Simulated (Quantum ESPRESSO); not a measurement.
# InTe (I4/mcm) in Quantum ESPRESSO: notebook, part 2 of 2

Quantum ESPRESSO 7.5. Earlier steps stand in the parts before.

### 3 Band structure, PBEsol

pw.in reads:

```
&CONTROL
  calculation = 'scf'
  prefix = 'pwscf'
  outdir = './tmp'
  pseudo_dir = './pseudo'
  tprnfor = .true.
  tstress = .true.
  disk_io = 'low'
/
&SYSTEM
  ibrav = 0
  celldm(1) = 8
  nat = 8
  ntyp = 2
  ecutwfc = 56
  ecutrho = 448
  nbnd = 50
  occupations = 'smearing'
  smearing = 'fd'
  degauss = 0.00367493
/
&ELECTRONS
  conv_thr = 1.6d-09
  electron_maxstep = 120
  mixing_beta = 0.5
/
ATOMIC_SPECIES
Te   127.6000 te_pbesol_v1.uspp.F.UPF
In   114.8180 in_pbesol_v1.4.uspp.F.UPF
CELL_PARAMETERS alat
 -1.0178123795825   1.0178123795825   0.8505042535411
  1.0178123795825  -1.0178123795825   0.8505042535411
  1.0178123795825   1.0178123795825  -0.8505042535411
ATOMIC_POSITIONS crystal
Te     0.3208237550    0.8208237550    0.1416475100
Te     0.8208237550    0.6791762450    0.5000000000
Te     0.1791762450    0.3208237550    0.5000000000
Te     0.6791762450    0.1791762450    0.8583524900
In     0.7500000000    0.2500000000    0.5000000000
In     0.2500000000    0.7500000000    0.5000000000
In     0.2500000000    0.2500000000    0.0000000000
In     0.7500000000    0.7500000000    0.0000000000
K_POINTS automatic
5 5 5 0 0 0
```

bands.in reads:

```
&CONTROL
  calculation = 'bands'
  prefix = 'pwscf'
  outdir = './tmp'
  pseudo_dir = './pseudo'
  disk_io = 'low'
  verbosity = 'high'
/
&SYSTEM
  ibrav = 0
  celldm(1) = 8
  nat = 8
  ntyp = 2
  ecutwfc = 56
  ecutrho = 448
  nbnd = 50
  occupations = 'smearing'
  smearing = 'fd'
  degauss = 0.00367493
/
&ELECTRONS
  conv_thr = 1d-08
  electron_maxstep = 120
  mixing_beta = 0.5
  diago_full_acc = .true.
  startingwfc = 'random'
/
ATOMIC_SPECIES
Te   127.6000 te_pbesol_v1.uspp.F.UPF
In   114.8180 in_pbesol_v1.4.uspp.F.UPF
CELL_PARAMETERS alat
 -1.0178123795825   1.0178123795825   0.8505042535411
  1.0178123795825  -1.0178123795825   0.8505042535411
  1.0178123795825   1.0178123795825  -0.8505042535411
ATOMIC_POSITIONS crystal
Te     0.3208237550    0.8208237550    0.1416475100
Te     0.8208237550    0.6791762450    0.5000000000
Te     0.1791762450    0.3208237550    0.5000000000
Te     0.6791762450    0.1791762450    0.8583524900
In     0.7500000000    0.2500000000    0.5000000000
In     0.2500000000    0.7500000000    0.5000000000
In     0.2500000000    0.2500000000    0.0000000000
In     0.7500000000    0.7500000000    0.0000000000
K_POINTS crystal
60
 0.0000000000  0.0000000000  0.0000000000 1
 0.0000000000  0.0000000000  0.0833333333 1
 0.0000000000  0.0000000000  0.1666666667 1
 0.0000000000  0.0000000000  0.2500000000 1
 0.0000000000  0.0000000000  0.3333333333 1
 0.0000000000  0.0000000000  0.4166666667 1
 0.0000000000  0.0000000000  0.5000000000 1
-0.0833333333  0.0833333333  0.5000000000 1
-0.1666666667  0.1666666667  0.5000000000 1
-0.2500000000  0.2500000000  0.5000000000 1
-0.3333333333  0.3333333333  0.5000000000 1
-0.4166666667  0.4166666667  0.5000000000 1
-0.5000000000  0.5000000000  0.5000000000 1
-0.4444444444  0.4444444444  0.4444444444 1
-0.3888888889  0.3888888889  0.3888888889 1
-0.3333333333  0.3333333333  0.3333333333 1
-0.2777777778  0.2777777778  0.2777777778 1
-0.2222222222  0.2222222222  0.2222222222 1
-0.1666666667  0.1666666667  0.1666666667 1
-0.1111111111  0.1111111111  0.1111111111 1
-0.0555555556  0.0555555556  0.0555555556 1
 0.0000000000  0.0000000000  0.0000000000 1
 0.0424565144  0.0424565144 -0.0424565144 1
 0.0849130288  0.0849130288 -0.0849130288 1
 0.1273695432  0.1273695432 -0.1273695432 1
 0.1698260576  0.1698260576 -0.1698260576 1
 0.2122825720  0.2122825720 -0.2122825720 1
 0.2547390864  0.2547390864 -0.2547390864 1
 0.2971956008  0.2971956008 -0.2971956008 1
 0.3396521151  0.3396521151 -0.3396521151 1
 0.3821086295  0.3821086295 -0.3821086295 1
 0.4245651439  0.4245651439 -0.4245651439 1
 0.4027445009  0.4027445009 -0.3402445009 1
 0.3809238579  0.3809238579 -0.2559238579 1
 0.3591032150  0.3591032150 -0.1716032150 1
 0.3372825720  0.3372825720 -0.0872825720 1
 0.3154619290  0.3154619290 -0.0029619290 1
 0.2936412860  0.2936412860  0.0813587140 1
 0.2718206430  0.2718206430  0.1656793570 1
 0.2500000000  0.2500000000  0.2500000000 1
 0.1875000000  0.3125000000  0.1875000000 1
 0.1250000000  0.3750000000  0.1250000000 1
 0.0625000000  0.4375000000  0.0625000000 1
 0.0000000000  0.5000000000  0.0000000000 1
-0.0606521634  0.5107764080  0.0606521634 1
-0.1213043268  0.5215528160  0.1213043268 1
-0.1819564903  0.5323292240  0.1819564903 1
-0.2426086537  0.5431056320  0.2426086537 1
-0.3032608171  0.5538820400  0.3032608171 1
-0.3639129805  0.5646584481  0.3639129805 1
-0.4245651439  0.5754348561  0.4245651439 1
-0.5000000000  0.5000000000  0.5000000000 1
 0.0000000000  0.0000000000  0.5000000000 1
 0.0357142857  0.0357142857  0.4642857143 1
 0.0714285714  0.0714285714  0.4285714286 1
 0.1071428571  0.1071428571  0.3928571429 1
 0.1428571429  0.1428571429  0.3571428571 1
 0.1785714286  0.1785714286  0.3214285714 1
 0.2142857143  0.2142857143  0.2857142857 1
 0.2500000000  0.2500000000  0.2500000000 1
```

Potentials or basis: GBRV 1.5 PBEsol.

Command:

```sh
OMP_NUM_THREADS=1 mpirun -n 2 pw.x -nk 2 -in pw.in > pw.out
OMP_NUM_THREADS=1 mpirun -n 2 pw.x -nk 2 -in bands.in > bands.out
```

pw.out:

```text
This program is part of the open-source Quantum ESPRESSO suite
     for quantum simulation of materials; please cite
         "P. Giannozzi et al., J. Phys.:Condens. Matter 21 395502 (2009);
         "P. Giannozzi et al., J. Phys.:Condens. Matter 29 465901 (2017);
         "P. Giannozzi et al., J. Chem. Phys. 152 154105 (2020);
     in publications or presentations arising from this work. More details at

     Message from routine setup:
     using ibrav=0 with symmetry is DISCOURAGED, use correct ibrav instead

     K-points division:     npool     =       2
     Subspace diagonalization in iterative solution of the eigenvalue problem:
     a serial algorithm will be used

     G-vector sticks info
     --------------------
     sticks:   dense  smooth     PW     G-vecs:    dense   smooth      PW
     Sum        5577    2783    761               288729   102249   14769

     Using Slab Decomposition

     bravais-lattice index     =            0
     lattice parameter (alat)  =       8.0000  a.u.
     unit-cell volume          =    1804.4377 (a.u.)^3
     number of atoms/cell      =            8
     number of atomic types    =            2
     number of electrons       =        76.00
     number of Kohn-Sham states=           50
     kinetic-energy cutoff     =      56.0000  Ry
     charge density cutoff     =     448.0000  Ry
[... 326 lines left out ...]

    -8.5083  -8.5083  -8.4414  -8.4228  -8.3781  -8.3663  -8.3663  -8.3289
    -8.3188  -8.2747  -7.9708  -7.9174  -7.9174  -7.8921  -7.8902  -7.8852
    -7.8796  -7.8678  -7.8678  -7.8407  -4.7723  -4.5382  -4.4653  -4.4653
     0.4124   0.4348   0.6371   2.5390   3.3785   3.3785   4.2098   4.2253
     4.8201   4.8201   4.9519   4.9519   5.4790   6.4883   6.5330   7.6092
     7.6092   8.0074   8.1958   9.2214   9.2321   9.2321   9.9862   9.9863
    10.4523  10.4524

          k = 0.0000 0.3930-0.0000 ( 12814 PWs)   bands (ev):

    -8.5173  -8.5170  -8.4588  -8.4283  -8.3733  -8.3564  -8.3564  -8.3299
    -8.3175  -8.2563  -7.9864  -7.9239  -7.9237  -7.8923  -7.8918  -7.8840
    -7.8792  -7.8614  -7.8613  -7.8250  -4.9577  -4.4999  -4.3967  -4.3457
     0.1870   0.4083   0.7854   3.1077   3.1829   3.6341   4.1457   4.3395
     4.4682   4.5977   4.6672   4.6938   5.2674   6.2238   6.7393   7.2762
     8.3638   8.5094   8.5650   8.7824   8.8732   9.2763   9.7558  10.0486
    10.3539  11.0202

     the Fermi energy is     6.5039 ev

!    total energy              =    -638.62948556 Ry
     estimated scf accuracy    <          5.6E-10 Ry
     smearing contrib. (-TS)   =      -0.00021280 Ry
     internal energy E=F+TS    =    -638.62927277 Ry

     The total energy is F=E-TS. E is the sum of the following terms:
     one-electron contribution =    -243.54814553 Ry
     hartree contribution      =     169.89122337 Ry
     xc contribution           =    -206.68340323 Ry
     ewald contribution        =    -358.28894738 Ry

     convergence has been achieved in  10 iterations

     Forces acting on atoms (cartesian axes, Ry/au):

     atom    1 type  1   force =    -0.00358715   -0.00358715   -0.00000000
     atom    2 type  1   force =     0.00358715   -0.00358715   -0.00000000
     atom    3 type  1   force =    -0.00358715    0.00358715    0.00000000
     atom    4 type  1   force =     0.00358715    0.00358715    0.00000000
     atom    5 type  2   force =    -0.00000000   -0.00000000   -0.00000000
     atom    6 type  2   force =     0.00000000   -0.00000000    0.00000000
     atom    7 type  2   force =    -0.00000000   -0.00000000    0.00000000
     atom    8 type  2   force =     0.00000000    0.00000000    0.00000000

     Total force =     0.010146     Total SCF correction =     0.000028

     Computing stress (Cartesian axis) and pressure

          total   stress  (Ry/bohr**3)                   (kbar)     P=      -17.02
  -0.00011279   0.00000000   0.00000000          -16.59        0.00        0.00
   0.00000000  -0.00011279  -0.00000000            0.00      -16.59       -0.00
   0.00000000  -0.00000000  -0.00012148            0.00       -0.00      -17.87

=------------------------------------------------------------------------------=
   JOB DONE.
=------------------------------------------------------------------------------=
```

It took 12 min on 2 MPI ranks of Intel Xeon Platinum 8259CL at 2.50GHz (Skylake/Cascade Lake), shared host; peak memory 1.4 GiB.

What came out:

* Free energy: -8688.9968 eV
* Pressure: -1.7 GPa
* Largest force: 0.130 eV/Å
* Band gap along the path: none (metal or under the smearing width)

Forces in eV/Å, atoms in the order of the input:
```
Te  -0.092 -0.092  0.000
Te   0.092 -0.092  0.000
Te  -0.092  0.092  0.000
Te   0.092  0.092  0.000
In   0.000  0.000  0.000
In   0.000  0.000  0.000
In   0.000  0.000  0.000
In   0.000  0.000  0.000
```

Levels at the corners of the path, in eV from the Fermi level:
```csv
point,band 34,band 35,band 36,band 37,band 38,band 39,band 40,band 41,band 42,band 43
Γ,-3.14,-1.50,-1.50,-1.13,-1.03,1.35,2.14,2.43,2.88,2.88
X,-1.98,-1.94,-1.49,-1.43,-0.90,0.77,0.98,1.35,1.49,1.67
M,-2.16,-1.68,-1.68,-1.02,0.02,0.04,1.14,1.89,1.89,1.93
Γ,-3.14,-1.50,-1.50,-1.13,-1.03,1.35,2.14,2.43,2.88,2.88
Z,-1.76,-1.63,-1.63,-1.02,-0.01,0.01,1.26,1.26,1.48,1.81
P,-2.42,-1.82,-1.82,-1.10,-1.10,0.83,0.83,2.57,2.57,2.88
N,-2.08,-1.56,-1.56,-1.17,-1.17,0.89,0.89,1.98,1.98,2.32
Z1,-1.76,-1.63,-1.63,-1.02,-0.01,0.01,1.26,1.26,1.48,1.81
M,-2.16,-1.68,-1.68,-1.02,0.02,0.04,1.14,1.89,1.89,1.93
X,-1.98,-1.94,-1.49,-1.43,-0.90,0.77,0.98,1.35,1.49,1.67
P,-2.42,-1.82,-1.82,-1.10,-1.10,0.83,0.83,2.57,2.57,2.88
```

Caveat: spin-orbit coupling is left out, which moves the levels of the heavy elements.
